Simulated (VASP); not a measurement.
Runs of VASP 6.6.1 on FeI2. It takes space group P-3m1 (No. 164, trigonal). Conventional cell: a = 4.040 Å, b = 4.040 Å, c = 6.750 Å, α = 90.00°, β = 90.00°, γ = 120.00°. I (site symmetry 3m) has 3 Fe at 2.88 Å as nearest neighbours. Fe (site symmetry -3m) has 6 I at 2.88 Å as nearest neighbours. 

```tsv
task	level	cell	cutoff (eV)	gap on the mesh (eV)	pressure (GPa)	moment (μB)	relaxed volume (Å³/atom)	largest force (eV/Å)
band structure	TPSS	as given	520	-	-1.4	4.00	-	(b)
band structure	MS2	as given	520	-	-2.1	4.00	-	0.72
relaxation of cell and atoms	AM05	relaxed	600	none	0.0	4.00	38.12	-
band structure	AM05	as given	520	-	-	4.00	-	-
relaxation of cell and atoms	PW91	relaxed	600	none	0.0	4.00	35.97	-
band structure	revTPSS	as given	520	-	-2.1	4.00	-	(a)
```

Alike in all rows: potentials or basis VASP PAW PBE potentials, release 64 (I, Fe); spin collinear, ferromagnetic start; k mesh 8 × 8 × 4; smearing fermi-dirac 0.05 eV.

Problem. Fill in the values left out.

Solution. (a) 0.64; (b) 0.57.

Caveats: the PAW data sets were made with another functional, which shifts forces and pressure a little; semilocal functionals often make such compounds metallic where correlation or magnetic order opens a gap, which also shifts bond lengths; spin-orbit coupling is left out, which moves the levels of the heavy elements (some runs); the cell's inner coordinates are idealised or old, which leaves forces on the atoms (some runs); this functional lacks dispersion, which binds the layers, so the pressure and a relaxed spacing across them are unreliable (some runs); the volume moved by over 15 % at a fixed basis, so the end points are rough (some runs); this functional lacks dispersion, which binds the layers, so the pressure and a relaxed spacing across them are unreliable, and here the layers came unbound (some runs).

A k mesh can miss the band edges, and the runs leave out spin-orbit coupling on I.

A gap of «none» marks a metal or a gap under the smearing width.

Runs at the PBE level aren't shown here.

Wall-clock times with 3 atoms in the input: AM05 band structure, 4.6 min; MS2 band structure, 7.9 min; revTPSS band structure, 10 min; TPSS band structure, 14 min; PW91 cell relaxation, 32 min; AM05 cell relaxation, 35 min. They ran on one MPI rank of Intel Xeon 6975P-C (Granite Rapids). Launch command: `mpirun -np 1 vasp_std > vasp.out`. Each time covers all that its run computed. The hosts were shared, so the times are rough.
